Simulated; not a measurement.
# GdBi under changes of volume

One of the cells (32.589 Å³/atom); the others are scaled copies at fixed shape and fractional positions:

```
Bi Gd
1.0
     0.00000    3.19415    3.19415
     3.19415    0.00000    3.19415
     3.19415    3.19415    0.00000
Bi Gd
1 1
Direct
  0.50000 0.50000 0.50000
  0.00000 0.00000 0.00000
```

The cell is a database's computed one.

```yaml
Program: an electronic-structure code
Functional: PBEsol
Potentials_or_basis: built-in PAW
Cutoff: "420 eV (not typed: the program's choice for these potentials)"
k_mesh: 7 × 7 × 7
Occupations: fermi-dirac, width 0.05 eV
Spin: collinear spin, ferromagnetic start
Starting_moments: "[0.0, 7.0] μB"
```

| volume (Å³/atom) | energy over the lowest point (meV/atom) | pressure (GPa) |
| --- | --- | --- |
| 30.633 | ? | ? |
| 31.285 | 0.00 | -0.1 |
| 31.937 | 2.83 | -1.2 |
| 32.589 | 9.85 | -2.2 |
| 33.240 | 20.60 | -3.0 |
| 33.892 | 34.67 | -3.8 |
| 34.544 | 51.70 | -4.5 |

Question: What does the run at 30.633 Å³/atom give?

Answer: Energy over the lowest point 1.80 meV/atom; pressure 1.1 GPa.

Worked out: A Birch-Murnaghan fit of order 3 (a polynomial in V^(-2/3)) to the other rows has its minimum at 31.21 Å³/atom, just outside them, with B0 = V·E''(V) = 56 GPa and B' = 4.6. It gives 1.90 meV/atom at 30.633 Å³/atom, against the run's 1.80, and -dE/dV = 1.1 GPa, against 1.1.

Energies are extrapolated to zero smearing.

Caveats: without U or exact exchange the f levels are misplaced, which can close gaps and shift moments and volumes; the PAW data sets come from PBE, with cores solved anew for the run's functional, which leaves a small shift of forces and pressure.

Time and hardware: 7 timed runs behind this (PBEsol single point; inputs of 2 atoms) took 3.5 to 4.4 s of wall time each (median 3.5 s), on 2 threads of Arm Neoverse V1. Launch command: `dft run input.yaml --threads 2 --pin off --max-ram 5632MiB --backend cpu --events-out ev --progress --plain --runs-dir out`. The hosts were shared with other jobs. The program was a development build.
